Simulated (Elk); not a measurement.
CuCl in Elk: the effect of functional

Crystal: CuCl.

```
Cu Cl
1.0
     1.91716    1.10687    3.06856
    -1.91716    1.10687    3.06856
     0.00000   -2.21374    3.06856
Cu Cl
1 1
Direct
  0.98729 0.98729 0.98729
  0.24571 0.24571 0.24571
```

The cell is a database's computed one.

Alike in all runs:

```yaml
Program: Elk 11.2.3 (patched build)
Task: band structure
Potentials_or_basis: APW+lo
rgkmax: 8
k_mesh: 9 × 9 × 9
Occupations: fermi-dirac, width 0.05 eV
Spin: no spin polarisation
```

| functional | gap on the mesh (eV) |
| --- | --- |
| LDA | 0.41 |
| PBEsol | 0.43 |
| TB-mBJ | ? |

Task: What does the run with functional TB-mBJ give?

Result: gap on the mesh 1.74 eV.

Caveats: some core charge leaks from the spheres; this is a model potential without an energy functional, so only levels have meaning (some runs).

Wall time of the runs with 2 atoms in the input: LDA band structure, 2.1 min; PBEsol band structure, 2.1 min; TB-mBJ band structure, 18 min. They ran on 2 threads of Arm Neoverse V1. Each time covers all that its run computed. The hosts were shared, so the times are rough.
